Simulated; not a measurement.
# LDA, PBE, PBEsol and r²SCAN on LaSb

```xyz
2
Lattice="0.0000 3.2450 3.2450 3.2450 0.0000 3.2450 3.2450 3.2450 0.0000" Properties=species:S:1:pos:R:3 pbc="T T T"
La    0.0000    0.0000    0.0000
Sb    3.2450    3.2450    3.2450
```

Atom numbers follow the list: La1, Sb2.

Conventional cell: a = 6.490 Å, b = 6.490 Å, c = 6.490 Å, α = 90.00°, β = 90.00°, γ = 90.00°. La (atom 1) is surrounded by 6 Sb at 3.25 Å. Sb (atom 2) is surrounded by 6 La at 3.25 Å.

The cell is COD entry 1537613, as deposited and not checked against the literature; nothing was relaxed.

Spin–orbit coupling is left out, though it moves levels of the heavy atoms by tenths of an eV or more.

One fixed cell is solved with several functionals by full-potential LAPW, scalar-relativistically. A positive pressure means that the functional wants a larger cell.

The runs use a Γ-centred 10×10×10 k mesh, Fermi–Dirac smearing of 0.05 eV, basis error target 1 meV/atom, no spin polarisation.

Question: Order the settings by the pressure that they give at this fixed cell, lowest first.
A. r²SCAN
B. PBE
C. LDA
D. PBEsol

Answer: C (-2.29 GPa), D (-0.93 GPa), B (1.52 GPa), A (2.00 GPa).

| setting | P (GPa) | lowest level at Γ above −25 eV, from the valence-band top or, without a gap, the Fermi level (eV) |
| --- | --- | --- |
| PBE | 1.52 | -16.14 |
| LDA | -2.29 | -16.08 |
| PBEsol | -0.93 | -16.08 |
| r²SCAN | 2.00 | -16.87 |

Timing: 4 timed runs behind this (inputs of 2 atoms) took 19 to 30 s of wall time each, on one thread (processor not recorded). Launch command of the longest: `dft run input.yaml --threads 1 --pin off --max-ram 2048MiB --backend cpu --events-out ev --progress --plain --runs-dir out`. The program was a development build.
